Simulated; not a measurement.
The cell comes from COD entry 1510641, which wasn't checked; take it as a given geometry.

Input and log of a run on CrB₂: DFT, PBE, all-electron LAPW, scalar-relativistic.

```yaml
crystal:
  lattice:
    - [2.9700019705, 0.0, 0.0]
    - [-1.4850009853, 2.5720971558, 0.0]
    - [0.0, 0.0, 3.07]
  atoms:
    - { symbol: Cr, position: [0.0, 0.0, 0.0], spin: 3.0 }
    - { symbol: B, position: [0.3333333333, 0.6666666667, 0.5] }
    - { symbol: B, position: [0.6666666667, 0.3333333333, 0.5] }
magnetization:
  spin_polarized: true
kpoints:
  mp_grid: { grid: [14, 14, 12] }
  band_path:
    path:
      - [0.0, 0.0, 0.0]
      - [0.5, 0.0, 0.0]
      - [0.3333333333, 0.3333333333, 0.0]
      - [0.0, 0.0, 0.0]
      - [0.0, 0.0, 0.5]
      - [0.5, 0.0, 0.5]
      - [0.3333333333, 0.3333333333, 0.5]
      - [0.0, 0.0, 0.5]
      - [0.5, 0.0, 0.5]
    npoints: 8
scf:
  occupations: { method: fermi_dirac, width: 0.05 }
hamiltonian:
  xc: pbe
  pseudopotentials: { kind: all_electron, lapw: { basis_error: 0.0005 } }
output:
  forces: true
  stress: true
  eigenvalues: true
  populations: true
  dos: { projected: true, de: 0.2, e_range: [-14, 8] }
```

Output:

```
Cr: projections on atomic orbitals take those of the free atom 1s2 2s2 2p6 3s2 3p6 3d5 4s1, of charge +0.00 (hamiltonian.pseudopotentials.projection_atoms)
B: projections on atomic orbitals take those of the free atom 1s2 2s2 2p1, of charge +0.00 (hamiltonian.pseudopotentials.projection_atoms)
LAPW: plane waves up to 9.667 Å⁻¹, error target 5.0e-4 eV per atom; small_component_spin mean_spin; B in spheres of 0.857 Å, 5 of its electrons in bands, Dirac shells []; Cr in spheres of 1.206 Å, 14 of its electrons in bands, Dirac shells []
Engine: dft
Pseudopotentials: kind: all_electron
Pseudopotential: Cr, LAPW, valence charge 14, Koelling and Harmon's equation, gaussian nucleus
Pseudopotential: B, LAPW, valence charge 5, Koelling and Harmon's equation, gaussian nucleus
Functional definition: PBE
  parameter kappa = 0.804
  parameter beta = 0.06672455060314922
  exchange = pbe_x(kappa = kappa, mu = beta*pi^2/3)
  correlation = pbe_c(beta = beta)
Crystal: 3 atoms, lattice volume = 23.452 Å³
Basis set: ecut = 356.0438941514504 eV, 363 PW (Γ), exchange–correlation at level 2
Bands: 18, of which v1, the nominal top of the filled ones, is band 12 counted from 1 (11 counted from 0)
Symmetry: 24 space group operations
Space group: P6/mmm (ITA 191), of the structure as read, at distance tolerance 2.9e-5 Å
Magnetic group: BNS 191.233 (UNI 1463), of the structure as read, at distance tolerance 2.9e-5 Å
k-points: 168 of 2352
Non-local potential: Cr, projectors of the file, none
Non-local potential: B, projectors of the file, none
Initial density: superposition of atomic densities (chi_scale 0.1, normalization cell)
Starting moments: Σ|m| = 3 μB on 1 of 3 sites
Initial wavefunctions: plane waves of lowest kinetic energy (no species holds an atomic orbital)
Functional: x = pbe(κ = 0.804, μ = 0.2195149727645171), c = pbe(β = 0.06672455060314922)
iter 1 solved again at ethr=2.54e-2 eV; its pass at ethr=1.00e-1 eV (dr2=6.11e0 eV) is discarded
SCF iter   1: F=—  HF=-29949.239023 eV  |F-HF|=—  |Δ(HF+E_count)|=         —  Δρ=1.07e-1 (↑1.07e-1 ↓5.11e-2)  dr2=6.11e0  dr2_m=6.48e-1  M=1.179 μB ∫|m|=1.209 μB  β_m=0.30  ethr=2.54e-2  ⟨swp⟩=2.0  Hψ=43744  notcnv=0
Mixer restart at iter 1: flushing history
preconditioner: auto → none  [metal: Δε(μ)=0.004 eV  Ē_g=10.465 eV  σ=0.050 eV  W_gap=0.02  n_scr=8 (ndim 8)  ℏωp=26.6 eV  f_vac=0.000  D(μ)=2.34/eV (n_scr^D=28)  sad-step TF]
SCF iter   2: F=—  HF=-29949.246553 eV  |F-HF|=—  |Δ(HF+E_count)|=   7.53e-3  Δρ=4.82e-2 (↑4.82e-2 ↓2.88e-2)  dr2=1.39e0  dr2_m=1.49e-1  M=1.470 μB ∫|m|=1.555 μB  β_m=0.36  ethr=2.54e-2  ⟨swp⟩=2.1  Hψ=16929  notcnv=0
SCF iter   3: F=—  HF=-29949.206455 eV  |F-HF|=—  |Δ(HF+E_count)|=   4.01e-2  Δρ=2.30e-2 (↑2.30e-2 ↓1.41e-2)  dr2=2.01e-1  dr2_m=4.94e-2  M=1.427 μB ∫|m|=1.538 μB  β_m=0.57  ethr=5.78e-3  ⟨swp⟩=2.7  Hψ=17413  notcnv=0
iter 4 solved again at ethr=5.56e-5 eV; its pass at ethr=8.38e-4 eV (dr2=1.34e-2 eV) is discarded
SCF iter   4: F=—  HF=-29949.214475 eV  |F-HF|=—  |Δ(HF+E_count)|=         —  Δρ=7.71e-3 (↑7.71e-3 ↓3.48e-3)  dr2=1.33e-2  dr2_m=5.68e-3  M=1.289 μB ∫|m|=1.395 μB  β_m=0.68  ethr=5.56e-5  ⟨swp⟩=2.0  Hψ=29545  notcnv=0
the basis was enlarged: its passes take 910.2 KiB over the memory plan, 2 of 2 planned eigensolver slots
SCF iter   5: F=—  HF=-29949.209853 eV  |F-HF|=—  |Δ(HF+E_count)|=   4.62e-3  Δρ=1.38e-3 (↑5.93e-4 ↓1.38e-3)  dr2=9.77e-4  dr2_m=7.79e-5  M=1.260 μB ∫|m|=1.359 μB  β_m=0.76  ethr=5.55e-5  ⟨swp⟩=2.6  Hψ=17477  notcnv=0
SCF iter   6: F=—  HF=-29949.211130 eV  |F-HF|=—  |Δ(HF+E_count)|=   1.28e-3  Δρ=8.86e-4 (↑8.86e-4 ↓6.04e-4)  dr2=4.93e-5  dr2_m=1.16e-4  M=1.232 μB ∫|m|=1.319 μB  β_m=0.88  ethr=4.07e-6  ⟨swp⟩=3.0  Hψ=16563  notcnv=0
SCF iter   7: F=—  HF=-29949.211137 eV  |F-HF|=—  |Δ(HF+E_count)|=   7.49e-6  Δρ=3.94e-4 (↑3.94e-4 ↓3.69e-4)  dr2=1.94e-4  dr2_m=7.67e-7  M=1.207 μB ∫|m|=1.285 μB  β_m=0.77  ethr=2.05e-7  ⟨swp⟩=3.0  Hψ=17339  notcnv=0
SCF iter   8: F=—  HF=-29949.211094 eV  |F-HF|=—  |Δ(HF+E_count)|=   4.36e-5  Δρ=4.81e-5 (↑4.81e-5 ↓2.66e-5)  dr2=3.68e-7  dr2_m=2.51e-7  M=1.213 μB ∫|m|=1.294 μB  β_m=0.88  ethr=2.05e-7  ⟨swp⟩=3.0  Hψ=17217  notcnv=0
SCF iter   9: F=—  HF=-29949.211095 eV  |F-HF|=—  |Δ(HF+E_count)|=   1.62e-6  Δρ=2.45e-5 (↑2.32e-5 ↓2.45e-5)  dr2=9.96e-9  dr2_m=1.20e-7  M=1.213 μB ∫|m|=1.294 μB  β_m=0.94  ethr=1.53e-9  ⟨swp⟩=3.0  Hψ=17245  notcnv=0
SCF iter  10: F=—  HF=-29949.211095 eV  |F-HF|=—  |Δ(HF+E_count)|=   1.48e-7  Δρ=3.28e-6 (↑3.28e-6 ↓2.01e-6)  dr2=1.05e-8  dr2_m=1.99e-10  M=1.214 μB ∫|m|=1.295 μB  β_m=0.97  ethr=4.15e-11  ⟨swp⟩=3.0  Hψ=17972  notcnv=0
SCF iter  11: F=-29949.211095 eV  HF=-29949.211095 eV  |F-HF|=1.16e-10  |Δ(HF+E_count)|=   1.91e-9  Δρ=3.54e-7 (↑3.15e-7 ↓3.54e-7)  dr2=1.19e-10  dr2_m=9.81e-12  M=1.214 μB ∫|m|=1.295 μB  ethr=4.15e-11  ⟨swp⟩=2.9  Hψ=16013  notcnv=0
SCF 1 converged in 11 iterations: F = -29949.211095 eV  dr2 = 1.19e-10
NSCF: frozen V_eff on 65 k-points
SCF converged after 11 iterations
Magnetization: 1.2142 μB (12.6071 up, 11.3929 down)
Absolute magnetization: 1.2951 μB (∫|ρ↑−ρ↓|)
Spin contamination: 0.0165 ħ² per cell (⟨S²⟩ above its minimum at these occupations)
Per-site moments (μB) at R_I (Å): [(1.214636927232819, 1.2061208826022154), (-0.013702511196959755, 0.8573657058147286), (-0.013702511196959755, 0.8573657058147286)]
Free energy (F): -29949.211095 eV
Harris-Foulkes:  -29949.211095 eV  (|F-HF|=1.16e-10)
Internal energy: -29949.193675 eV  (E = F + TS)
E sigma→0 (E₀):  -29949.202385 eV
Entropy (-TS):   -0.017420 eV (-5.807 meV/atom)
Fermi energy:    16.918703 eV
--- Per-component energies (eV) ---
  E_band       = -756.544831
  E_kinetic    = 30273.490858
  E_xc         = -1552.410445
  E_electrostatic = -58670.274088  (all electrons and nuclei)
  E_smearing   = -0.017420  (= −TS)
  E_closure    = 0.000000  (closes the sum)
  E_atoms      = -29925.217353  (free atoms, spherical and without spin; not in F)
  Σ components = -29949.211095   (vs F -29949.211095, Δ=0.00e0)
  Basis errors (estimates in eV, not in F): energy 2.0e-4 per atom: plane waves 1.8e-4 (1.0e-4 summed), levels above the bands 8.9e-72, relativity 4.0e-9, radial functions 1.7e-5, core shells 2.0e-7; eigenvalues (radial functions only) 3.0e-6; not estimated: angular momenta, meshes, grids; target (lapw.basis_error) 5.0e-4; muffin-tin radii B 0.857 Å, Cr 1.206 Å
--- Forces (eV/Å), atoms counted from 1 ---
  atom   1  Cr     0.00000000     0.00000000     0.00000000
  atom   2  B     -0.00000000     0.00000000     0.00000000
  atom   3  B     -0.00000000     0.00000000     0.00000000
  max |Σ_I F_I| component: 7.40e-17 eV/Å
--- Stress (GPa, compression-positive) ---
       -3.579595       0.000000       0.000000
        0.000000      -3.579595       0.000000
        0.000000       0.000000      -6.412044
  P = ⅓ Tr σ = -4.5237 GPa (-45.237 kbar)
--- Band table (eV; the first three rows and the last of 336) ---
  k-point 0 ↑: bands = ["-156.6707", "-156.6492", "-55.7001", "-27.0973", "-26.9554", "-26.9554", "2.1919", "13.0886", "13.0886", "13.2005", "14.1430", "16.5286", "16.5286", "19.0009", "19.0009", "22.1757", "22.1757", "24.1737"]
  k-point 1 ↑: bands = ["-156.6707", "-156.6492", "-55.6996", "-27.1038", "-26.9549", "-26.9549", "2.2878", "12.5866", "13.1641", "13.1641", "14.5411", "16.3791", "16.3791", "18.8659", "18.8659", "22.4491", "22.4491", "24.1218"]
  k-point 2 ↑: bands = ["-156.6707", "-156.6492", "-55.6983", "-27.1215", "-26.9534", "-26.9534", "2.5682", "11.5067", "13.3882", "13.3882", "15.0625", "16.0197", "16.0197", "18.4814", "18.4814", "23.1679", "23.1679", "23.9881"]
  k-point 167 ↓: bands = ["-156.6711", "-156.6693", "-54.3688", "-25.8736", "-25.8470", "-25.7445", "7.4985", "8.1019", "10.2800", "12.6826", "12.8218", "18.5665", "19.4121", "19.6172", "19.7463", "20.2083", "22.7721", "27.5311"]
--- Löwdin populations: 3 sites ---
  site symbol       q [e]    m [muB]
     0     Cr     23.3110     1.2646
     1      B      5.3290    -0.0247
     2      B      5.3290    -0.0247
  spilling = 0.000911 (of n_electrons = 34.000000)
```

The magnetic state is the one reached from the start moments; no search over orders was made, so it needn't be the ground state.

The run behind this (3 atoms in its input) needed 64 s of wall time on one thread (processor not recorded). The program was a development build.
